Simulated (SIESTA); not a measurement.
Wanted: the native input for a SIESTA 5.4.2 run.

| Quantity | Value |
| --- | --- |
| Task | band structure |
| Functional | PBE |
| Potentials or basis | PseudoDojo 0.4 standard (PBE files) |
| Basis | DZP (energy shift 0.003 Ry; two zetas on semicore shells) |
| Grid cutoff | 800 Ry |
| Energy shift | 0.003 Ry |
| k mesh | 7 × 7 × 6 |
| Occupations | fermi-dirac, width 0.05 eV |
| Spin | no spin polarisation |

PbO (Litharge):

```
Pb O
1.0
     3.99000    0.00000    0.00000
     0.00000    3.99000    0.00000
     0.00000    0.00000    5.01000
Pb O
2 2
Direct
  0.50000 0.00000 0.76000
  0.00000 0.50000 0.24000
  0.50000 0.50000 0.00000
  0.00000 0.00000 0.00000
```

These files were run (other wordings do the same):

PbO.fdf

```
SystemName                      Litharge
SystemLabel                     PbO
NumberOfSpecies                 2
NumberOfAtoms                   4
%block ChemicalSpeciesLabel
  1  82 Pb
  2   8 O
%endblock ChemicalSpeciesLabel

LatticeConstant                 1.0 Ang
%block LatticeVectors
     3.9900000000     0.0000000000     0.0000000000
     0.0000000000     3.9900000000     0.0000000000
     0.0000000000     0.0000000000     5.0100000000
%endblock LatticeVectors
AtomicCoordinatesFormat         Fractional
%block AtomicCoordinatesAndAtomicSpecies
     0.5000000000     0.0000000000     0.7600000000  1  Pb
     0.0000000000     0.5000000000     0.2400000000  1  Pb
     0.5000000000     0.5000000000     0.0000000000  2  O
     0.0000000000     0.0000000000     0.0000000000  2  O
%endblock AtomicCoordinatesAndAtomicSpecies

%block kgrid.MonkhorstPack
    7   0   0  0.0
    0   7   0  0.0
    0   0   6  0.0
%endblock kgrid.MonkhorstPack
XC.Functional                   GGA
XC.Authors                      PBE
PAO.BasisSize                   DZP
PAO.EnergyShift                 0.003 Ry
Mesh.Cutoff                     800 Ry
OccupationFunction              FD
ElectronicTemperature           0.05 eV
MaxSCFIterations                120
SCF.MustConverge                false
SCF.Mixer.Method                Pulay
SCF.Mixer.Weight                0.25
SCF.Mixer.History               8
SCF.DM.Tolerance                5.0e-05
SCF.H.Tolerance                 1.0e-03 eV
WriteForces                     true
Charge.Mulliken                 end
BandLinesScale                  ReciprocalLatticeVectors
%block BandLines
    1    0.000000   0.000000   0.000000  \Gamma
    9    0.000000   0.500000   0.000000  X
    9    0.500000   0.500000   0.000000  M
   12    0.000000   0.000000   0.000000  \Gamma
    7    0.000000   0.000000   0.500000  Z
    9    0.000000   0.500000   0.500000  R
    9    0.500000   0.500000   0.500000  A
   12    0.000000   0.000000   0.500000  Z
    1    0.000000   0.500000   0.000000  X
    7    0.000000   0.500000   0.500000  R
    1    0.500000   0.500000   0.000000  M
    7    0.500000   0.500000   0.500000  A
%endblock BandLines
%block PAO.Basis
  Pb 4
  n=6 0 2
    6.167 0.000
  n=6 1 2
    8.915 0.000
  n=5 2 2
    4.155 0.000
  n=6 2 1
    8.915
%endblock PAO.Basis
```

Potentials or basis: PseudoDojo 0.4 standard (PBE files), DZP (energy shift 0.003 Ry; two zetas on semicore shells).

Launch:

```console
$ siesta PbO.fdf > PbO.out 2>&1
```

Results of the run:

| Quantity | Value |
| --- | --- |
| Pressure | 5.6 GPa |
| Largest force | 0.432 eV/Å |
| Band gap on the k mesh | 1.38 eV, indirect (least direct gap 2.29 eV) |
| Band gap along the path | 1.10 eV, indirect (least direct gap 2.03 eV) |

Caveat: spin-orbit coupling is left out, which as a rule narrows the gap of such compounds by several tenths of an eV; the mesh misses the band edges, which the band path finds closer together; the basis of atomic orbitals isn't converged, which shifts pressures, moduli and gaps.

Run time: 110 s on 1 thread of Arm Neoverse V1, with other jobs on the host, peak memory 0.5 GiB.
